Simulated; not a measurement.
Crystal: SrCu2As2.

```
CELL_PARAMETERS angstrom
-2.09277 2.09277 5.41093
2.09277 -2.09277 5.41093
2.09277 2.09277 -5.41093
ATOMIC_POSITIONS crystal
Sr 0.00000 0.00000 0.00000
As 0.37027 0.37027 0.00000
As 0.62973 0.62973 0.00000
Cu 0.75000 0.25000 0.50000
Cu 0.25000 0.75000 0.50000
```

The cell is a database's computed one.

```yaml
Program: an electronic-structure code
Task: relaxation of cell and atoms
Functional: RPBE
Potentials_or_basis: built-in PAW
Cutoff: "420 eV (not typed: the program's choice for these potentials)"
k_mesh: 9 × 9 × 9
Occupations: fermi-dirac, width 0.05 eV
Spin: no spin polarisation
```

At the start: volume 18.96 Å³/atom.

Question: Where does the relaxation end?

Answer: It ends after 5 steps and the volume is 20.16 Å³/atom (+6.3 %); space group I4/mmm (No. 139, to 0.05 Å).

Step by step:
```csv
step,energy change (eV),largest force (eV/Å),volume (Å³)
1,0.0000,0.2676,94.79
2,-0.0728,0.2221,100.23
3,-0.0801,0.0627,100.75
4,-0.0808,0.0015,100.80
5,-0.0823,0.0018,100.80
```

Final structure:
```cif
data_structure
_symmetry_space_group_name_H-M 'P 1'
_symmetry_Int_Tables_number 1
_cell_length_a 6.3267
_cell_length_b 6.3267
_cell_length_c 6.3267
_cell_angle_alpha 140.691
_cell_angle_beta 140.691
_cell_angle_gamma 56.806
_cell_volume 100.80
loop_
_atom_site_label
_atom_site_type_symbol
_atom_site_fract_x
_atom_site_fract_y
_atom_site_fract_z
_atom_site_occupancy
Sr1 Sr 0.00000 0.00000 0.00000 1
As1 As 0.37078 0.37078 0.00000 1
As2 As 0.62922 0.62922 0.00000 1
Cu1 Cu 0.75000 0.25000 0.50000 1
Cu2 Cu 0.25000 0.75000 0.50000 1
```

Caveat: the plane-wave basis is chosen anew once the cell has moved, so the energies of steps on either side of that aren't comparable; the PAW data sets come from PBE, with cores solved anew for the run's functional, which leaves a small shift of forces and pressure.

The RPBE cell relaxation behind this (5 atoms in its input) took 30 s of wall time on 2 threads of Intel Xeon Platinum 8488C (Sapphire Rapids), with a peak memory of 0.65 GiB. Command: `dft run input.yaml --threads 2 --pin off --max-ram 5632MiB --backend cpu --events-out ev --progress --plain --runs-dir out`. The host was shared, and the program was a development build.
